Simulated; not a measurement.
Clean, relaxed (101) surface of TaRu, space group P4/mmm (No. 123) (top face towards +c; atoms held fixed, by place in the list: 1, 2, 3, 4):

```xyz
8
Lattice="3.0235 0.0000 0.0000 0.0000 4.5403 0.0000 0.0000 0.0000 23.7668" Properties=species:S:1:pos:R:3 pbc="T T T"
Ta    1.5117    4.2835    8.5000
Ru    0.0000    2.0134    8.5000
Ta    1.5117    1.7565   10.7556
Ru    0.0000    4.0267   10.7556
Ta    1.5117    4.0249   13.0197
Ru    0.0000    1.7601   13.0345
Ta    1.5117    1.7700   15.2707
Ru    0.0000    4.0470   15.0689
```

These are results of DFT PBEsol, scalar-relativistic, plane waves, PAW, not measurements. Cutoff 420 eV; k points 10×7×1 on the computed 8-atom cell (Γ-centred); Gaussian smearing, width 0.10 eV; no spin polarisation. A dipole correction removes the field between periodic images along c.

H (atom) is adsorbed on the top face, one adsorbate per 13.7 Å², and relaxed from 3 starting sites (fractions of a and b). E_ads counts from the clean slab and the free adsorbate (spin-polarised where it has unpaired electrons); negative means bound. Heights count from the highest slab atom after relaxation. Δφ is the top face's. Δp counts per cell along +c. Bonded neighbours lie within 1.25 times the sum of covalent radii (1.35 for H) and, on that scale, within 12 % of the closest. With the adsorbate the cell is lengthened along c to keep the vacuum.

```tsv
start	ends at	E_ads (eV)	height (Å)	shortest contact	Δφ (eV)	Δp (e·Å)
top (Ta) at (0.50, 0.39)	(0.50, 0.87), 3 bonded neighbours (Ru and Ta)	-2.93	0.91	H–Ru 1.89 Å	-0.24	+0.014
hollow (Ta-Ru-Ru) at (0.50, 0.06)	(0.50, 0.97), 3 bonded neighbours (Ru and Ta)	-2.92	0.92	H–Ru 1.90 Å	-0.23	+0.015
bridge (Ta-Ru) at (0.25, 0.14)	(0.00, 0.14), 3 bonded neighbours (Ru and Ta)	-3.10	1.04	H–Ru 1.81 Å	-0.26	+0.019
```

Among the sites tried, the lowest end comes from the bridge (Ta-Ru) at (0.25, 0.14) start; other sites may lie lower.

Each end is the local minimum or symmetric point that its start leads to. The slab is only 6.8 Å thick, so the energies aren't converged with thickness.

Wall times, where recorded: PBEsol single point, 27 s on one thread; PBEsol cell relaxation (2 atoms), 78 s on one thread; PBEsol relaxation (4 runs, 8 to 9 atoms), 1.9 to 9.2 min each on 2 threads. They ran on various Arm Neoverse and Intel Xeon processors (where recorded). Launch command of the longest: `dft run input.yaml --threads 2 --pin off --max-ram 5120MiB --backend cpu --events-out ev --progress --plain --runs-dir out`. Each time covers all that its run computed. Some hosts were shared, and the program was a development build.
